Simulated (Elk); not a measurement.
**Sb: Kohn–Sham core eigenvalues**

```yaml
crystal:
  lattice:
    - [3.35453, 0.00000, 0.00000]
    - [-1.67727, 2.90511, 0.00000]
    - [0.00000, 0.00000, 5.47016]
  atoms:
    - { symbol: Sb, position: [0.33333, 0.66667, 0.25000] }
    - { symbol: Sb, position: [0.66667, 0.33333, 0.75000] }
```

Atoms are numbered in the order listed.

The cell is the one relaxed in the Materials Project (mp-80), not relaxed further here; entries there can be hypothetical.

Level of theory: DFT, PBE, all-electron APW+lo, Dirac cores, scalar-relativistic bands (Elk 11.2.3 with local patches).

The runs use a Γ-centred 11×11×6 k mesh, Fermi–Dirac smearing of 0.0272 eV, R·Kmax = 8 on the mean sphere radius, lmax = 10, no spin polarisation; no run of a second program bears this one out, and levels, gaps and moments can depend on Elk's basis and start.

Levels are Kohn–Sham eigenvalues in eV below the Fermi level. Cores are solved by the Dirac equation on point nuclei, without Breit or QED terms; the bands are scalar-relativistic. These are initial-state values: measured binding energies are usually larger (except deep s levels of the heaviest atoms), while splittings and shifts carry over better.

(1) List the core levels of Sb1.

(2) What are the spin–orbit splittings of the core shells of Sb1?

Shifts from these values (positive: deeper below the Fermi level) under changes of the run:

| change | Sb1 1s (eV) | Sb1 4p3/2 (eV) |
| --- | --- | --- |
| volume scaled by 0.9405 | +0.04 | +0.07 |
| functional LDA | -35.19 | ? |
| functional PBEsol | ? | -0.22 |

(3) Give the missing entry: row "functional PBEsol", column "Sb1 1s (eV)".

(4) What belongs in the row "functional LDA", column "Sb1 4p3/2 (eV)"?

## Answers

(1) 1s 30281.1, 2s 4603.0, 2p1/2 4305.9, 2p3/2 4054.0, 3s 899.11, 3p1/2 777.70, 3p3/2 731.23, 3d3/2 516.93, 3d5/2 507.27, 4s 144.53, 4p1/2 103.48, 4p3/2 94.90.

(2) 2p 251.9 eV, 3p 46.5 eV, 3d 9.7 eV, 4p 8.6 eV.

(3) -15.66.

(4) -0.45.

Cost: 4 timed runs behind this (inputs of 2 atoms) needed 36 to 95 s of wall time each, on one thread of Arm Neoverse N1 or Arm Neoverse V1 (where recorded). Launch command of the longest: `OMP_NUM_THREADS=1 elk`. Some hosts were shared with other jobs, which can slow a run.
